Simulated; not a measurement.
MgCl2: clamped-ion strain scan

The calculation used an electronic-structure code, DFT PBEsol, scalar-relativistic, plane waves, PAW. Cutoff 420 eV, Γ-centred 9×9×9 k-points, Gaussian smearing of 0.05 eV. No spin polarisation. Energies are free energies at this smearing, counted from the undisturbed cell; pressure is positive in compression.

The starting cell (as given, not relaxed at this level; it stands at -1.7 GPa):

```xyz
3
Lattice="1.7980 1.0381 5.8630 -1.7980 1.0381 5.8630 0.0000 -2.0762 5.8630" Properties=species:S:1:pos:R:3 pbc="T T T"
Mg    0.0000    0.0000    0.0000
Cl    0.0000    0.0000    4.3973
Cl    0.0000    0.0000   13.1918
```

The cell holds layers and no dispersion correction was added, so their binding is poorly described.

The cell is strained by ε times the Voigt pattern (0, 0, 1, 0, 0, 0) (xx, yy, zz, yz, xz, xy; engineering shear) with fractional coordinates fixed.

```csv
ε,ΔE (meV/atom)
-0.0400,-8.9
-0.0300,-8.3
-0.0200,-6.6
-0.0100,-3.8
0.0000,0.0
0.0100,4.8
0.0200,10.6
0.0300,17.4
0.0350,21.1
0.0400,25.0
```

Task: Predict the gap on the mesh (eV) at each point.

Result:
| ε | gap on the mesh (eV) |
| --- | --- |
| -0.0400 | 5.26 |
| -0.0300 | 5.25 |
| -0.0200 | 5.24 |
| -0.0100 | 5.23 |
| 0.0000 | 5.22 |
| 0.0100 | 5.20 |
| 0.0200 | 5.16 |
| 0.0300 | 5.09 |
| 0.0350 | 5.05 |
| 0.0400 | 5.01 |

Timing: 10 of the runs behind this (PBEsol single point; inputs of 3 atoms) took 3.9 to 4.5 s of wall time each (median 4.1 s), on one thread (processor not recorded). Launch command: `dft run input.yaml --threads 1 --pin off --max-ram 1228MiB --backend cpu --events-out ev --progress --plain --runs-dir out`. The program was a development build.
